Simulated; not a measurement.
A plane-wave DFT run (scalar-relativistic PAW potentials unless the input names others): input and command.

```yaml
crystal:
  lattice:
    - [2.5169476407, 0.0, 0.0]
    - [-1.2584738203, 2.1797405969, 0.0]
    - [0.0, 0.0, 4.1651012075]
  atoms:
    - { symbol: B, position: [0.6666666667, 0.3333333333, 0.9996713841] }
    - { symbol: B, position: [0.3333333333, 0.6666666667, 0.4996713841] }
    - { symbol: "N", position: [0.6666666667, 0.3333333333, 0.6253286159] }
    - { symbol: "N", position: [0.3333333333, 0.6666666667, 0.1253286159] }
basis:
  ecutwfc: 420
kpoints:
  mp_grid: { grid: [12, 12, 6] }
hamiltonian:
  xc: lda
scf:
  occupations: { method: fixed }
  max_iter: 75
output:
  forces: true
  eigenvalues: true
  stress: true
relax:
  adjacent_minimum: "off"
  f_tol: 0.001
  max_steps: 60
  cell: { stress_tol: 0.02, p_target: 8.0 }
total_charge: 6
```

```bash
dft run input.yaml --threads 1 --pin off --max-ram 3072MiB --backend cpu --events-out ev --progress --plain --runs-dir out
```

Abridged log:
```
Basis set: ecut = 420 eV, 427 PW (Γ)
Bands: 9, of which v1, the nominal top of the filled ones, is band 5 counted from 1 (4 counted from 0)
Symmetry: 12 space group operations
k-points: 76 of 864 (time reversal used)
SCF iter   1: F=—  HF=-1098.483119 eV  |F-HF|=—  |Δ(HF+E_count)|=         —  Δρ=1.99e-1  dr2=6.43e0  ethr=1.77e-3  ⟨swp⟩=4.6  Hψ=3804  notcnv=0  defer=80
SCF iter   2: F=—  HF=-1096.893370 eV  |F-HF|=—  |Δ(HF+E_count)|=    1.59e0  Δρ=2.55e-2  dr2=1.09e-1  ethr=1.77e-3  ⟨swp⟩=3.2  Hψ=2087  notcnv=0  defer=127
SCF iter   3: F=—  HF=-1097.075934 eV  |F-HF|=—  |Δ(HF+E_count)|=   1.83e-1  Δρ=2.51e-3  dr2=7.18e-4  ethr=1.09e-3  ⟨swp⟩=2.1  Hψ=1168  notcnv=0  defer=86
SCF iter   4: F=—  HF=-1097.113964 eV  |F-HF|=—  |Δ(HF+E_count)|=   3.80e-2  Δρ=3.95e-4  dr2=1.04e-5  ethr=7.18e-6  ⟨swp⟩=2.4  Hψ=1282  notcnv=0  defer=130
SCF iter   5: F=—  HF=-1097.113964 eV  |F-HF|=—  |Δ(HF+E_count)|=   5.81e-7  Δρ=1.07e-4  dr2=8.88e-7  ethr=1.04e-7  ⟨swp⟩=2.3  Hψ=1069  notcnv=0  defer=79
SCF iter   6: F=-1097.113963 eV  HF=-1097.113963 eV  |F-HF|=1.69e-8  |Δ(HF+E_count)|=   4.37e-7  Δρ=1.75e-5  dr2=3.02e-8  ethr=1.00e-9  ⟨swp⟩=8.8  Hψ=4604  notcnv=0
SCF 1 converged in 6 iterations: F = -1097.113963 eV  dr2 = 3.02e-8
relax step   1: F+E_penalty+E_count = -1097.11396344 eV  Δ(F+E_penalty+E_count) = +0.000e0 eV  max|allowed force component| = 4.738e-1 eV/Å  Δτ_max = 0.0000 Å  P = +331.418 GPa  Ω = 22.851 Å³  (6 SCF iters, dr2 threshold 1.00e-7 eV, accepted)
Crystal: 4 atoms, lattice volume = 26.323 Å³
Basis set: ecut = 420 eV, 549 PW (Γ)
Initial density: handed on by an earlier stage of this run
Initial wavefunctions: those handed on with the density
SCF iter   1: F=—  HF=-1085.674369 eV  |F-HF|=—  |Δ(HF+E_count)|=         —  Δρ=1.77e-2  dr2=7.82e-2  ethr=7.93e-4  ⟨swp⟩=1.0  Hψ=5514  notcnv=0  defer=65
SCF iter   2: F=—  HF=-1085.663065 eV  |F-HF|=—  |Δ(HF+E_count)|=   1.13e-2  Δρ=7.19e-3  dr2=1.09e-2  ethr=7.82e-4  ⟨swp⟩=3.0  Hψ=1270  notcnv=0  defer=118
   ...
SCF iter   1: F=—  HF=-1059.041206 eV  |F-HF|=—  |Δ(HF+E_count)|=         —  Δρ=4.97e-5  dr2=4.61e-7  ethr=3.99e-9  ⟨swp⟩=2.0  Hψ=4663  notcnv=0
SCF iter   2: F=—  HF=-1059.041205 eV  |F-HF|=—  |Δ(HF+E_count)|=   1.24e-7  Δρ=1.52e-5  dr2=3.10e-8  ethr=3.99e-9  ⟨swp⟩=1.8  Hψ=991  notcnv=0
SCF iter   3: F=—  HF=-1059.041205 eV  |F-HF|=—  |Δ(HF+E_count)|=   5.30e-8  Δρ=4.97e-6  dr2=3.34e-9  ethr=1.00e-12  ⟨swp⟩=4.1  Hψ=6089  notcnv=0
SCF iter   4: F=-1059.041205 eV  HF=-1059.041205 eV  |F-HF|=6.82e-12  |Δ(HF+E_count)|=  2.19e-10  Δρ=1.91e-6  dr2=3.88e-10  ethr=3.33e-11  ⟨swp⟩=4.0  Hψ=2139  notcnv=0
SCF 26 converged in 4 iterations: F = -1059.041205 eV  dr2 = 3.88e-10
relax step  26: F+E_penalty+E_count = -1059.04120539 eV  Δ(F+E_penalty+E_count) = -1.226e-3 eV  max|allowed force component| = 5.677e-5 eV/Å  Δτ_max = 0.0000 Å  P = +8.001 GPa  Ω = 38.657 Å³  energy of the carried Pulay correction = -7.537e-6 eV  (4 SCF iters, dr2 threshold 3.33e-9 eV, accepted)
SCF iter   1: F=—  HF=-1059.041206 eV  |F-HF|=—  |Δ(HF+E_count)|=         —  Δρ=2.33e-6  dr2=5.09e-10  ethr=4.37e-8  ⟨swp⟩=3.0  Hψ=5463  notcnv=8  defer=110
SCF iter   2: F=—  HF=-1059.041206 eV  |F-HF|=—  |Δ(HF+E_count)|=   1.65e-7  Δρ=1.26e-6  dr2=1.35e-10  ethr=5.09e-12  ⟨swp⟩=2.7  Hψ=1181  notcnv=6  defer=63
SCF iter   3: F=—  HF=-1059.041206 eV  |F-HF|=—  |Δ(HF+E_count)|=  5.64e-11  Δρ=5.67e-7  dr2=2.26e-11  ethr=1.35e-12  ⟨swp⟩=2.2  Hψ=974  notcnv=0  defer=63
SCF iter   4: F=-1059.041206 eV  HF=-1059.041206 eV  |F-HF|=2.27e-13  |Δ(HF+E_count)|=  2.34e-11  Δρ=4.45e-8  dr2=5.72e-13  ethr=1.00e-12  ⟨swp⟩=6.9  Hψ=3625  notcnv=0
WARN: a fill by count may have filled part of one level: at k-index 59 the highest filled band, 0.564513 eV, and the lowest empty band, 0.564513 eV, stand 5.551e-16 eV apart, within the solve's uncertainty, 2.530e-6 eV. If they are one level, whatever splits it, however little, can move the result. A smearing (`scf.occupations.method` with a `width`) well over the split that the run's distortions make, where the deck can take one, can fill the level evenly. On an open shell (a free atom, a radical) an even fill, a smearing's or one that the run's symmetry operations hold, can lie tenths of an  ...
SCF 27 converged in 4 iterations: F = -1059.041206 eV  dr2 = 5.72e-13
SCF converged after 4 iterations
Free energy (F): -1059.041206 eV
Harris-Foulkes:  -1059.041206 eV  (|F-HF|=2.27e-13)
Internal energy: -1059.041206 eV  (E = F + TS)
E sigma→0 (E₀):  -1059.041206 eV
Fermi energy:    4.167415 eV
--- Forces (eV/Å), atoms counted from 1 ---
  atom   1  B      0.00000000     0.00000000     0.00005127
  atom   2  B      0.00000000     0.00000000     0.00005127
  atom   3  N      0.00000000     0.00000000    -0.00005130
  atom   4  N      0.00000000     0.00000000    -0.00005130
--- Stress (GPa, compression-positive) ---
        7.999909       0.000000       0.000000
        0.000000       7.999909       0.000000
        0.000000       0.000000       8.003602
  P = ⅓ Tr σ = 8.0011 GPa (80.011 kbar)
--- Relaxed structure (23 steps of the walk, 23 accepted, 4 SCFs on fresh bases) ---
  F+E_penalty+E_count = -1059.04120554 eV   max|allowed force component| = 5.128e-5 eV/Å   (the final SCF, on the basis selected at the relaxed cell)
  cell:  # Å, volume = 38.6567 Å³
    - [2.66484573, 0.0, 0.0]
    - [-1.33242286, 2.30782410, 0.0]
    - [0.0, 0.0, 6.28564784]
  atoms:
    - { symbol: B, position: [0.66666666, 0.33333333, 0.94227491] }
    - { symbol: B, position: [0.33333333, 0.66666666, 0.44227491] }
    - { symbol: N, position: [0.66666666, 0.33333333, 0.68272508] }
    - { symbol: N, position: [0.33333333, 0.66666666, 0.18272508] }
```

What should be changed?

The fault is a net charge on a solid that should be neutral, 6 electrons a cell too few, offset by a uniform background, so that energy and pressure hang on that convention (total_charge: not typed → 6, the first being the value of the sound run). Setting it back cures it. The run converged all the same, with a total energy on another zero, a relaxed volume of 9.66 Å³/atom, pressure 8.00 GPa (with the neutralising background of the charged cell), largest force 0.000 eV/Å, no gap on the mesh, so convergence alone doesn't show that an input is right. A reference run from the same start on usual settings converged, and the end of its own relaxation has a relaxed volume of 5.65 Å³/atom, pressure 8.00 GPa, largest force 0.000 eV/Å, gap on the mesh 4.88 eV (its cell was held, or driven to that pressure on purpose).

The run took 2.5 min on 1 thread of Intel(R) Xeon(R) Processor @ 2.50GHz (Skylake/Cascade Lake) (shared host), peak memory 0.34 GiB.